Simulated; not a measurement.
A relaxation computed with an electronic-structure code, from input to last step.

```yaml
crystal:
  lattice:
    - [2.926, -1.739, 0.0]
    - [2.926, 1.739, 0.0]
    - [-1.65238, 0.0, 5.24067]
  atoms:
    - { symbol: Ag, position: [0.0, 0.5, 0.0] }
    - { symbol: Ag, position: [0.5, 0.0, 0.5] }
    - { symbol: O, position: [0.916, 0.084, 0.25] }
    - { symbol: O, position: [0.084, 0.916, 0.75] }
basis:
  ecutwfc: 500
kpoints:
  mp_grid: { grid: [14, 14, 8] }
hamiltonian:
  xc: r2scan
scf:
  occupations: { method: gaussian, width: 0.1 }
output:
  forces: true
  stress: true
  eigenvalues: true
relax:
  adjacent_minimum: "off"
  f_tol: 0.01
  max_steps: 40
```

```bash
dft run input.yaml --threads 1 --pin off --max-ram 2560MiB --backend cpu --events-out ev --progress --plain --runs-dir out
```

Level of theory: DFT r2SCAN, scalar-relativistic, plane waves, PAW.

Of 5 frames 4 are shown, positions in Å and forces in eV/Å; the SCF threshold varies from step to step.

```xyz
4
Lattice="2.9260 -1.7390 0.0000 2.9260 1.7390 0.0000 -1.6524 0.0000 5.2407" Properties=species:S:1:pos:R:3:forces:R:3 pbc="T T T" step=1 free_energy_over_end_meV_per_atom=22.36
Ag    1.4630    0.8695    0.0000    0.0000    0.0000    0.0000
Ag    0.6368   -0.8695    2.6203    0.0000    0.0000    0.0000
O     2.5129   -1.4468    1.3102    0.0000    0.7074    0.0000
O     1.6867    1.4468    3.9305    0.0000   -0.7074    0.0000
4
Lattice="2.9260 -1.7390 0.0000 2.9260 1.7390 0.0000 -1.6524 0.0000 5.2407" Properties=species:S:1:pos:R:3:forces:R:3 pbc="T T T" step=2 free_energy_over_end_meV_per_atom=8.87
Ag    1.4630    0.8695    0.0000    0.0000    0.0000    0.0000
Ag    0.6368   -0.8695    2.6203    0.0000    0.0000    0.0000
O     2.5129   -1.3993    1.3102    0.0000    0.4303    0.0000
O     1.6867    1.3993    3.9305    0.0000   -0.4303    0.0000
4
Lattice="2.9260 -1.7390 0.0000 2.9260 1.7390 0.0000 -1.6524 0.0000 5.2407" Properties=species:S:1:pos:R:3:forces:R:3 pbc="T T T" step=3 free_energy_over_end_meV_per_atom=0.10
Ag    1.4630    0.8695    0.0000    0.0000    0.0000    0.0000
Ag    0.6368   -0.8695    2.6203    0.0000    0.0000    0.0000
O     2.5129   -1.3233    1.3102    0.0000    0.0423    0.0000
O     1.6867    1.3233    3.9305    0.0000   -0.0423    0.0000
4
Lattice="2.9260 -1.7390 0.0000 2.9260 1.7390 0.0000 -1.6524 0.0000 5.2407" Properties=species:S:1:pos:R:3:forces:R:3 pbc="T T T" step=5 free_energy_over_end_meV_per_atom=0.00
Ag    1.4630    0.8695    0.0000    0.0000    0.0000    0.0000
Ag    0.6368   -0.8695    2.6203    0.0000    0.0000    0.0000
O     2.5129   -1.3138    1.3102    0.0000    0.0006    0.0000
O     1.6867    1.3138    3.9305    0.0000   -0.0006    0.0000
```

It took 5.4 min on 1 thread of Arm Neoverse V1 (shared host), peak memory 0.93 GiB.

Spin polarisation was left out, and a magnetic state may lie lower.